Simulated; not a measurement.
## BP under changes of volume

One of the cells (11.643 Å³/atom); the others are scaled copies at fixed shape and fractional positions:

```
P B
1.0
     3.18832    0.00000    0.00000
    -1.59416    2.76116    0.00000
     0.00000    0.00000    5.29007
P B
2 2
Direct
  0.33333 0.66667 0.37459
  0.66667 0.33333 0.87459
  0.33333 0.66667 0.00041
  0.66667 0.33333 0.50041
```

Measurements of this composition are mostly on another form, of space group No. 216.

| Item | Value |
| --- | --- |
| Program | unnamed code |
| Functional | LDA |
| Potentials or basis | built-in PAW |
| Cutoff | 420 eV (not typed: the program's choice for these potentials) |
| k mesh | 10 × 10 × 5 |
| Occupations | fermi-dirac, width 0.05 eV |
| Spin | no spin polarisation |

```tsv
volume (Å³/atom)	energy over the lowest point (meV/atom)	pressure (GPa)	gap on the mesh (eV)	largest force (eV/Å)
10.944	6.83	6.3	0.80	0.033
11.177	0.61	2.3	0.89	0.019
11.410	0.00	-1.4	0.97	0.007
11.643	4.47	-4.7	1.06	0.005
11.876	?	?	?	?
12.108	26.79	-10.5	1.17	0.027
12.341	43.82	-12.9	1.20	0.037
```

**Question.** What does the run at 11.876 Å³/atom give?

**Answer.** Energy over the lowest point 13.55 meV/atom; pressure -7.7 GPa; gap on the mesh 1.13 eV; largest force 0.016 eV/Å.

Worked out: A Birch-Murnaghan fit of order 3 (a polynomial in V^(-2/3)) to the other rows has its minimum at 11.32 Å³/atom with B0 = V·E''(V) = 177 GPa and B' = 3.8 at fixed shape and positions, which overstates the stiffness. It gives 13.57 meV/atom at 11.876 Å³/atom, against the run's 13.55, and -dE/dV = -7.7 GPa, against -7.7. A parabola through the other rows of the gap, of slope 2.85 eV per unit of ln V there, gives 1.11 eV, against the run's 1.13.

Energies are extrapolated to zero smearing.

Caveats: odd divisions of the mesh miss points on the zone boundary, where band edges often lie, so the gap on the mesh can be too wide; the PAW data sets come from PBE, with cores solved anew for the run's functional, which leaves a small shift of forces and pressure.

A mesh can miss the band edges.

Timing: 7 timed runs behind this (LDA single point; inputs of 4 atoms) took 1.5 to 2.2 s of wall time each (median 1.6 s), on one thread of Intel Xeon at 2.3 GHz. Launch command: `dft run input.yaml --threads 1 --pin off --max-ram 3584MiB --backend cpu --events-out ev --progress --plain --runs-dir out`. The hosts were shared with other jobs. The program was a development build.
